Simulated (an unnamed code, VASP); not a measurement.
## SiC (Moissanite) in two plane-wave programs

One calculation is typed for both programs; each brings its own data sets. How far apart do they land? The structure shown comes from an earlier run, which isn't shown and may have moved the atoms alone.

Calculated with the unnamed code; plane waves, with VASP 6.6.1 beside it; LDA.

## Step 1: The starting structure

It takes space group P6_3mc (No. 186, hexagonal). The conventional cell has a = 3.062 Å, b = 3.062 Å, c = 15.026 Å, α = 90.00°, β = 90.00°, γ = 120.00°. Nearest to Si lie 4 C at 1.88 Å. Nearest to Si lie 4 C at 1.87 to 1.88 Å. Nearest to C lie 4 Si at 1.88 Å. C has 4 Si at 1.87 to 1.88 Å nearest. Nearest to C lie 4 Si at 1.87 to 1.88 Å. Farther neighbours are not listed.

## Step 2: unnamed code: elastic constants, LDA

The unnamed code runs on its default PAW (the set named soft_2) files.

Elastic constants are differences of stresses under small strains, so they test the stress and the mesh.

File input.yaml:

```yaml
crystal:
  lattice:
    - [3.062299961, 0.0, 0.0]
    - [-1.5311499805, 2.6520295602, 0.0]
    - [0.0, 0.0, 15.0259263157]
  atoms:
    - { symbol: Si, position: [0.0, 0.0, -0.0002799007] }
    - { symbol: Si, position: [0.0, 0.0, 0.4997200993] }
    - { symbol: Si, position: [0.3333333333, 0.6666666667, 0.1664978332] }
    - { symbol: Si, position: [0.6666666667, 0.3333333333, 0.6664978332] }
    - { symbol: Si, position: [0.6666666667, 0.3333333333, 0.3329937196] }
    - { symbol: Si, position: [0.3333333333, 0.6666666667, 0.8329937196] }
    - { symbol: C, position: [0.3333333333, 0.6666666667, 0.0415144048] }
    - { symbol: C, position: [0.6666666667, 0.3333333333, 0.5415144048] }
    - { symbol: C, position: [0.6666666667, 0.3333333333, 0.2080009868] }
    - { symbol: C, position: [0.3333333333, 0.6666666667, 0.7080009868] }
    - { symbol: C, position: [0.0, 0.0, 0.3743729563] }
    - { symbol: C, position: [0.0, 0.0, 0.8743729563] }
kpoints:
  mp_grid: { grid: [9, 9, 2] }
hamiltonian:
  xc: lda
scf:
  occupations: { method: gaussian, width: 0.02 }
output:
  forces: true
  stress: true
  eigenvalues: true
basis:
  ecutwfc: 290.0
elastic:
  mode: relaxed_ion
  stencil: two_point
```

Launch:

```sh
> dft run input.yaml --threads 4 --pin off --max-ram 16384MiB --backend cpu --events-out ev --progress --plain --runs-dir out
```

Numbers of over 12 decimals in the logs are rounded to 6 here.

Log:

```text
Warning: basis.ecutwfc = 290 eV is below the records' recommended 420 eV, and the density's cutoff is lower with it unless basis.ecutrho_ratio is high enough to keep the records' density cutoff: compare with a run at a higher cutoff
Engine: dft, aarch64-unknown-linux-gnu
Pseudopotentials: kind: paw
Pseudopotential: Si, paw, valence charge 4, recommended cutoff 420 eV (normal), Si.paw
Pseudopotential: C, paw, valence charge 4, recommended cutoff 420 eV (normal), C.paw
Functional definition: SPW92
  exchange = slater_x
  correlation = pw_c
Crystal: 12 atoms, lattice volume = 122.030 Å³
Basis set: ecut = 290 eV, 1415 PW (Γ)
Bands: 36, of which v1, the nominal top of the filled ones, is band 24 counted from 1 (23 counted from 0)
Symmetry: 12 space group operations
Space group: P63mc (ITA 186), of the structure as read, at distance tolerance 5.0e-5 Å
k-points: 24 of 162
Non-local potential: Si, projectors of the file, l = 0: 2, l = 1: 2, l = 2: 2
Non-local potential: C, projectors of the file, l = 0: 2, l = 1: 2, l = 2: 1
PAW form: soft (Blöchl's): semilocal exchange-correlation on the pseudo side does not see the compensation charge
PAW frozen core: Si, regenerated for the run's functional, and the local potential with it (the file was generated under x = pbe(κ = 0.804, μ = 0.219515), c = pbe(β = 0.066725))
PAW frozen core: C, regenerated for the run's functional, and the local potential with it (the file was generated under x = pbe(κ = 0.804, μ = 0.219515), c = pbe(β = 0.066725))
PAW one-centre angular grid: Si, 110 points (default); XC on 64 Gauss nodes
PAW one-centre angular grid: C, 110 points (default); XC on 64 Gauss nodes
Initial density: superposition of atomic densities (neutral atoms: chi_scale 0, normalization atom), corrected by the library's trained network
Initial wavefunctions: pseudopotential atomic-orbital guess
Functional: x = slater, c = lda
SCF iter   1: F=—  HF=-5111.978501 eV  |F-HF|=—  |Δ(HF+E_count)|=         —  Δρ=1.14e-2  dr2=1.44e-1  ethr=1.77e-3  ⟨swp⟩=6.8  Hψ=4416  notcnv=0  defer=13
preconditioner: auto → none  [insulator: Δε(μ)=1.957 eV  Ē_g=11.928 eV  σ=0.020 eV  W_gap=1.00  n_scr=10 (ndim 8)  ℏωp=23.3 eV  f_vac=0.000  D(μ)=0.00/eV (n_scr^D=0)  ε∞_Penn≈4.8]
SCF iter   2: F=—  HF=-5111.939254 eV  |F-HF|=—  |Δ(HF+E_count)|=   3.92e-2  Δρ=3.46e-3  dr2=3.58e-3  ethr=3.01e-4  ⟨swp⟩=2.6  Hψ=1691  notcnv=0  defer=160
SCF iter   3: F=—  HF=-5111.940573 eV  |F-HF|=—  |Δ(HF+E_count)|=   1.32e-3  Δρ=1.44e-3  dr2=4.95e-4  ethr=7.45e-6  ⟨swp⟩=2.0  Hψ=1281  notcnv=0  defer=160
SCF iter   4: F=—  HF=-5111.940936 eV  |F-HF|=—  |Δ(HF+E_count)|=   3.62e-4  Δρ=1.26e-4  dr2=8.32e-5  ethr=1.03e-6  ⟨swp⟩=2.0  Hψ=1072  notcnv=0  defer=160
SCF iter   5: F=—  HF=-5111.940915 eV  |F-HF|=—  |Δ(HF+E_count)|=   2.09e-5  Δρ=1.32e-5  dr2=1.88e-7  ethr=1.73e-7  ⟨swp⟩=2.1  Hψ=1093  notcnv=0  defer=160
SCF iter   6: F=—  HF=-5111.940908 eV  |F-HF|=—  |Δ(HF+E_count)|=   6.66e-6  Δρ=4.48e-6  dr2=1.12e-8  ethr=3.92e-10  ⟨swp⟩=2.0  Hψ=1233  notcnv=0  defer=160
SCF iter   7: F=—  HF=-5111.940908 eV  |F-HF|=—  |Δ(HF+E_count)|=  2.64e-10  Δρ=8.43e-7  dr2=1.25e-9  ethr=2.34e-11  ⟨swp⟩=2.1  Hψ=1163  notcnv=0  defer=160
SCF iter   8: F=—  HF=-5111.940908 eV  |F-HF|=—  |Δ(HF+E_count)|=  2.55e-10  Δρ=2.45e-7  dr2=1.29e-10  ethr=2.61e-12  ⟨swp⟩=2.0  Hψ=1167  notcnv=0  defer=160
SCF iter   9: F=—  HF=-5111.940908 eV  |F-HF|=—  |Δ(HF+E_count)|=  2.73e-11  Δρ=6.79e-8  dr2=2.83e-12  ethr=2.69e-13 (applied; sched 1.00e-12)  ⟨swp⟩=2.0  Hψ=1095  notcnv=0  defer=160
SCF iter  10: F=—  HF=-5111.940908 eV  |F-HF|=—  |Δ(HF+E_count)|=    0.00e0  Δρ=1.64e-8  dr2=1.42e-13  ethr=5.89e-15 (applied; sched 1.00e-12)  ⟨swp⟩=2.2  Hψ=1201  notcnv=0  defer=160
[...]
SCF 1 converged in 11 iterations: F = -5111.940908 eV  dr2 = 4.18e-15
  greatest PAW one-centre occupation: 0.638 electrons in one spin orbital (limit 2), on the C atom at site 11 (counted from 0), in its partial waves of l = 0
relax step   1: F+E_penalty+E_count = -5111.94090816 eV  Δ(F+E_penalty+E_count) = +0.000e0 eV  max|allowed force component| = 1.178e-4 eV/Å  Δτ_max = 0.0000 Å  (11 SCF iters, accepted)
Initial density: handed on by an earlier stage of this run
Initial wavefunctions: pseudopotential atomic-orbital guess (no wavefunctions were taken with the density)
[...]
SCF 35 converged in 9 iterations: F = -5111.941725 eV  dr2 = 1.22e-19
relax step   4: F+E_penalty+E_count = -5111.94172516 eV  Δ(F+E_penalty+E_count) = -2.983e-10 eV  max|allowed force component| = 1.138e-5 eV/Å  Δτ_max = 0.0000 Å  (9 SCF iters, accepted)
[...]
SCF iter   1: F=—  HF=-5111.941725 eV  |F-HF|=—  |Δ(HF+E_count)|=         —  Δρ=7.59e-11  dr2=6.27e-18  ethr=1.00e-12  ⟨swp⟩=2.6  Hψ=7079  notcnv=0
iter 2 did not close the SCF: its close was put off for the readings that it lacked (scf_convergence_deferred on its scf_iter line)
SCF iter   2: F=-5111.941725 eV  HF=-5111.941725 eV  |F-HF|=0.00e0  |Δ(HF+E_count)|=    0.00e0  Δρ=5.36e-11  dr2=4.29e-18  ethr=2.08e-16 (applied; sched 1.00e-12)  ⟨swp⟩=5.1  Hψ=4066  notcnv=0
[...]
SCF iter   6: F=-5111.941725 eV  HF=-5111.941725 eV  |F-HF|=9.09e-13  |Δ(HF+E_count)|=    0.00e0  Δρ=2.80e-12  dr2=7.97e-21  ethr=1.00e-12  ⟨swp⟩=1.0  Hψ=3800  notcnv=0
SCF 36 converged in 6 iterations: F = -5111.941725 eV  dr2 = 7.97e-21
SCF converged after 12 iterations
Free energy (F): -5111.940908 eV
Harris-Foulkes:  -5111.940908 eV  (|F-HF|=9.09e-13)
Internal energy: -5111.940908 eV  (E = F + TS)
E sigma→0 (E₀):  -5111.940908 eV
Fermi energy:    10.547281 eV
--- Per-component energies (eV) ---
  E_band       = 170.659864
  E_kinetic    = 822.238683
  E_local      = -627.831325  (includes V_loc(G=0)·N_el)
  E_nonlocal   = 318.821722
  E_hartree    = 189.428867
  E_xc         = -631.469931
  E_vxc        = -660.405606  (∫ρ·V_xc dr)
  E_paw        = -3466.297450  (= ΣΔE_a)
  E_vpaw       = -61.021684  (= ΣTr[D̂ρ^β])
  E_aug_tail   = 0.000341  (compensation charges beyond the density's cutoff)
  E_ewald      = -1717.714794
  E_core_change = 0.882979  (= ΣΔE_core)
  E_smearing   = -0.000000  (= −TS)
  E_closure    = 0.000000  (closes the sum)
  Σ components = -5111.940908   (vs F -5111.940908, Δ=0.00e0)
--- Forces (eV/Å), atoms counted from 1 ---
  atom   1  Si     0.00000000    -0.00000000     0.00003665
  atom   2  Si    -0.00000000     0.00000000     0.00003665
  atom   3  Si     0.00000000    -0.00000000     0.00003088
  atom   4  Si    -0.00000000     0.00000000     0.00003088
  atom   5  Si     0.00000000    -0.00000000     0.00003317
  atom   6  Si    -0.00000000     0.00000000     0.00003317
  atom   7  C     -0.00000000     0.00000000     0.00003993
  atom   8  C      0.00000000    -0.00000000     0.00003993
  atom   9  C     -0.00000000     0.00000000     0.00004664
  atom  10  C      0.00000000    -0.00000000     0.00004664
  atom  11  C     -0.00000000     0.00000000     0.00004245
  atom  12  C      0.00000000    -0.00000000     0.00004245
  max |Σ_I F_I| component: 4.59e-4 eV/Å
--- Stress (GPa, compression-positive) ---
       -0.002755      -0.000000      -0.000000
        0.000000      -0.002755       0.000000
       -0.000000       0.000000       0.006586
  P = ⅓ Tr σ = 0.0004 GPa (0.004 kbar)
--- Band table (eV; the first three rows and the last of 24) ---
  k-point 0: bands = [... 20 lower, 9.2206, 9.4900, 9.5157, 9.5157, 14.7754, 14.9433, 15.3598, 15.8774, ... 8 higher]
  k-point 1: bands = [... 20 lower, 9.4294, 9.4294, 9.4294, 9.4294, 14.8409, 14.8409, 15.5910, 15.5910, ... 8 higher]
  k-point 2: bands = [... 20 lower, 8.9756, 9.0308, 9.3640, 9.4418, 14.9169, 15.2129, 15.3219, 15.8898, ... 8 higher]
  k-point 23: bands = [... 20 lower, 6.8474, 6.8474, 7.2349, 7.2349, 13.1171, 13.1171, 13.8279, 13.8279, ... 8 higher]
--- Elastic constants: 3 strain directions × 2 members + reference (group order 12) ---
  dense FFT box of the reference and of every strained cell: 18×18×90
  strains applied: 11, 33, 23; error gains: componentwise 1.00 (the most a stress slope's error grows in a printed constant), spectral 1.41 (1 for all six strains in a standard setting)
  reference relaxed by the batch: 3 steps; max|allowed force component| 1.18e-4 eV/Å at the deck's positions, 8.35e-6 at the last accepted step, 8.35e-6 by the solve of record
  largest displacement 3.2e-6 Å; the constants are those of the deck's cell at these positions:
  atoms:
    - { symbol: Si, position: [0, 0, -0.000279986] }
    - { symbol: Si, position: [0, 0, 0.499720] }
    - { symbol: Si, position: [0.333333, 0.666667, 0.166498] }
    - { symbol: Si, position: [0.666667, 0.333333, 0.666498] }
    - { symbol: Si, position: [0.666667, 0.333333, 0.332994] }
    - { symbol: Si, position: [0.333333, 0.666667, 0.832994] }
    - { symbol: C, position: [0.333333, 0.666667, 0.041514] }
    - { symbol: C, position: [0.666667, 0.333333, 0.541514] }
    - { symbol: C, position: [0.666667, 0.333333, 0.208001] }
    - { symbol: C, position: [0.333333, 0.666667, 0.708001] }
    - { symbol: C, position: [0, 0, 0.374373] }
    - { symbol: C, position: [0, 0, 0.874373] }
  C = ∂σ_k/∂η_j (tension-positive GPa; Voigt order 11 22 33 23 13 12):
       523.620    126.119     65.192      0.000      0.000      0.000
       126.119    523.620     65.192      0.000     -0.000      0.000
        65.841     65.841    569.036      0.000     -0.000      0.000
         0.000      0.000     -0.000    167.370      0.000      0.000
         0.000      0.000     -0.000      0.000    167.370      0.000
        -0.000      0.000     -0.000     -0.000     -0.000    198.750
  reference stress σ⁰ (GPa):      0.003      0.003     -0.007     -0.000      0.000      0.000
  C* (energy form; C + prestress term) asymmetry max|C*_kj − C*_jk| = 6.394e-1 GPa — a small one proves nothing (zero by symmetry where the batch's group is 432, −43m or m−3m); a large one is finite-difference/SCF noise where every solve meets its electron count
  moduli (Voigt/Reuss/Hill, GPa): K = 236.73/236.70/236.71   G = 197.31/192.71/195.01   E = 458.99   ν = 0.177
  mechanically stable: yes (min eigenvalue of sym C = 167.37 GPa)
  strain η (Voigt 11):  stress-route row diagonal C_11 = 523.62 GPa, energy-path curvature d²(F+E_count+ΔE)/dδ²/Ω₀ = 519.42 GPa
         δ    σ_11 (GPa)             F (eV)   n_scf  n_hpsi   n_pw
    -2.000e-3      -1.0462       -5111.9378855       6   21848   1411   relax 4 steps, max|allowed force component| 2.74e-5 eV/Å
     2.000e-3       1.0483       -5111.9421674       6   21775   1415   relax 4 steps, max|allowed force component| 2.88e-5 eV/Å
  strain η (Voigt 33):  stress-route row diagonal C_33 = 569.04 GPa, energy-path curvature d²(F+E_count+ΔE)/dδ²/Ω₀ = 574.14 GPa
         δ    σ_33 (GPa)             F (eV)   n_scf  n_hpsi   n_pw
    -2.000e-3      -1.1320       -5111.9409796       6   10187   1415   relax 5 steps, max|allowed force component| 1.38e-6 eV/Å
     2.000e-3       1.1441       -5111.9411541       6   10247   1415   relax 4 steps, max|allowed force component| 7.47e-6 eV/Å
  strain η (Voigt 23):  stress-route row diagonal C_44 = 167.37 GPa, energy-path curvature d²(F+E_count+ΔE)/dδ²/Ω₀ = 167.07 GPa
         δ    σ_23 (GPa)             F (eV)   n_scf  n_hpsi   n_pw
    -2.000e-3      -0.3347       -5111.9417252       6   20995   1415   relax 5 steps, max|allowed force component| 1.27e-5 eV/Å
     2.000e-3       0.3347       -5111.9417252       6   20857   1415   relax 4 steps, max|allowed force component| 1.14e-5 eV/Å
```

Run time: 85 s. Hardware: 4 threads of Arm Neoverse V1, shared host; peak memory 0.42 GiB.

(Continued in part 2 of 2.)

[Lines on the potential files, build, host, timing and source positions are cut from VASP's logs without a mark.]

[Logs are printed without paths, hosts, clocks, repeated set-up lines and the standing remarks that a program may print on its own settings, such as how far it seeks lower states.]

[Hosts, paths, dates, database ids (printed as entryN), source tags and the programs' standing remarks are cut or masked in the printed files.]

[VASP runs that did not converge can be left out without a line of their own.]
